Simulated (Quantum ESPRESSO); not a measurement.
The system is TlBr.

```
Tl Br
1.0
     3.98000    0.00000    0.00000
     0.00000    3.98000    0.00000
     0.00000    0.00000    3.98000
Tl Br
1 1
Cartesian
  0.0000 0.0000 0.0000
  1.9900 1.9900 1.9900
```

Base run:

* Program: Quantum ESPRESSO 7.5
* Functional: PBEsol
* Potentials or basis: PseudoDojo 0.4.1 SR PBEsol standard
* Cutoff: 844 eV
* Density cutoff: 3374 eV
* k mesh: 7 × 7 × 7
* Occupations: fermi-dirac, width 0.05 eV
* Spin: no spin polarisation

Its results: pressure -1.2 GPa.

Task: The run is repeated on the same cell with these changes: functional from PBEsol to PBE; potentials or basis from PseudoDojo 0.4.1 SR PBEsol standard to PseudoDojo 0.4.1 SR PBE standard. What comes out?

Result: Pressure 1.2 GPa.

Wall times with 2 atoms in the input: PBEsol band structure, 27 s; PBE band structure, 29 s. They ran on one thread of Intel Xeon Platinum 8375C (Ice Lake). This isn't a like-for-like benchmark. The hosts were shared with other jobs.
